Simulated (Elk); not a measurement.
I, DFT, PBE, all-electron APW+lo, Dirac cores, scalar-relativistic bands (Elk 11.2.3 with local patches), run on 1 thread of Arm Neoverse N1 on a shared host.

Structure from Materials Project entry mp-639751 (possibly hypothetical), not relaxed further.

Command: `OMP_NUM_THREADS=1 elk`

```
tasks
  0
  110
  115

xctype
  20

rgkmax
  8.0

gmaxvr
  16.0

lmaxapw
  10

lmaxo
  9

lmaxi
  3

nrmtscf
  2.0

nempty
  8

epspot
  1e-06

epsengy
  1e-05

maxscl
  120

hmaxvr
  6.0

lradstp
  4

swidth
  0.001

tforce
  .true.

sppath
  './'

avec
  4.79677984407 -7.00450597669 0.00000000000
  4.79677984407 7.00450597669 0.00000000000
  -3.06300952423 0.00000000000 4.49962271190

atoms
  1
  'I.in'
  1
  0.500000000000 0.500000000000 0.500000000000   0.000 0.000 0.000

ngridk
  9 9 14
```

Muffin-tin radii: I 2.51 bohr.

**Question.** How large is the problem that the program sets up?

**Answer.** 320 irreducible k-points, a basis of 172 functions at the first k-point.

**Question.** Estimate the wall time and the peak memory.

**Answer.** 2.4 min of wall time for 17 SCF iterations, with a peak of 0.12 GiB. Times on shared machines scatter by tens of per cent.
